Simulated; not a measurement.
**Cs3Bi2Cl9: do the settings matter for the field gradients?**

This input was run with an electronic-structure code:

```yaml
crystal:
  lattice:
    - [7.688919278, 0.0, 0.0]
    - [-3.844459639, 6.6587994224, 0.0]
    - [0.0, 0.0, 9.4996877003]
  atoms:
    - { symbol: Cs, position: [0.0, 0.0, 0.0] }
    - { symbol: Cs, position: [0.6666666667, 0.3333333333, 0.65950463] }
    - { symbol: Cs, position: [0.3333333333, 0.6666666667, 0.34049537] }
    - { symbol: Bi, position: [0.6666666667, 0.3333333333, 0.18656759] }
    - { symbol: Bi, position: [0.3333333333, 0.6666666667, 0.81343241] }
    - { symbol: Cl, position: [0.482369465, 0.0, 0.0] }
    - { symbol: Cl, position: [0.517630535, 0.517630535, 0.0] }
    - { symbol: Cl, position: [0.0, 0.482369465, 0.0] }
    - { symbol: Cl, position: [0.16229083, 0.821454, 0.66506748] }
    - { symbol: Cl, position: [0.65916317, 0.83770917, 0.66506748] }
    - { symbol: Cl, position: [0.178546, 0.34083683, 0.66506748] }
    - { symbol: Cl, position: [0.83770917, 0.65916317, 0.33493252] }
    - { symbol: Cl, position: [0.821454, 0.16229083, 0.33493252] }
    - { symbol: Cl, position: [0.34083683, 0.178546, 0.33493252] }
kpoints:
  mp_grid: { grid: [4, 4, 3] }
scf:
  occupations: { method: fermi_dirac, width: 0.02 }
  lower_state_search: "off"
  initial_density: { chi_scale: 0.1 }
hamiltonian:
  xc: pbe
  pseudopotentials: { kind: paw }
output:
  forces: true
  stress: true
  populations: true
  efg:
    quadrupole_moments_barn: { Cs: -0.00343, Bi: -0.516, Cl: -0.08112 }
    contact_densities: true
  write_density: true
  write_potential: true
  elf: true
  volumetric_format: npy
```

```sh
dft run input.yaml --threads 1 --pin off --max-ram 2560MiB --backend cpu --events-out ev --progress --plain --runs-dir out
```

It converged. Of its output the block on the nuclei alone is shown, without the SCF iterations, energies, forces and stress (one atom of each set):

```
--- PAW observables at the nuclei: V_zz in 10²¹ V/m², potentials from the cell's mean, atoms counted from 1 ---
  atom   1  Cs V_zz =    -0.405581   η = 0.0000   by run symmetry: allowed   C_q = +0.0336 MHz
            electrostatic potential = -9372.103086 V   contact ρ = 1900599.100226 e/Å³
  atom   2  Cs V_zz =    +0.748867   η = 0.0000   by run symmetry: allowed   C_q = -0.0621 MHz
            electrostatic potential = -9372.212522 V   contact ρ = 1900599.279367 e/Å³
  atom   4  Bi V_zz =    -4.847443   η = 0.0000   by run symmetry: allowed   C_q = +60.4807 MHz
            electrostatic potential = -17822.226160 V   contact ρ = 17906844.059485 e/Å³
  atom   6  Cl V_zz =   +10.678004   η = 0.0405   by run symmetry: allowed   C_q = -20.9446 MHz
            electrostatic potential = -1774.282207 V   contact ρ = 24095.657714 e/Å³
  atom   9  Cl V_zz =   +12.071439   η = 0.0171   by run symmetry: allowed   C_q = -23.6778 MHz
            electrostatic potential = -1774.372451 V   contact ρ = 24096.467413 e/Å³
```

**Question.** Can these gradients be trusted, and how do they compare with a run on standard settings?

**Answer.** They agree with the standard run. Against the standard input the change is `scf.lower_state_search`: not typed → off; `scf.initial_density.chi_scale`: not typed → 0.1. A site carries the number of its first atom; V_zz in 10²¹ V/m².

```json
{"site": "Cs1", "atom": "1", "V_zz standard": "-0.41", "η standard": "0.00", "V_zz here": "-0.41", "η here": "0.00"}
{"site": "Cs2", "atom": "2", "V_zz standard": "0.75", "η standard": "0.00", "V_zz here": "0.75", "η here": "0.00"}
{"site": "Bi", "atom": "4", "V_zz standard": "-4.85", "η standard": "0.00", "V_zz here": "-4.85", "η here": "0.00"}
{"site": "Cl6", "atom": "6", "V_zz standard": "10.68", "η standard": "0.04", "V_zz here": "10.68", "η here": "0.04"}
{"site": "Cl9", "atom": "9", "V_zz standard": "12.07", "η standard": "0.02", "V_zz here": "12.07", "η here": "0.02"}
```

All printed values agree. Mixing, solver and start steer the path to self-consistency, not the state that is reached here. SCF iterations: 6 and 9.

On the reference run: Spin–orbit coupling is left out, which by the program's warning shifts gradients at and beside heavy atoms such as Bi by some per cent, and by up to a factor of two.

Cost: of two timed runs behind this (inputs of 14 atoms), the shorter took 40 s of wall time and the longer 56 s, on one thread of Intel Xeon Platinum 8259CL (Skylake/Cascade Lake). The hosts were shared with other jobs. The program was a development build.
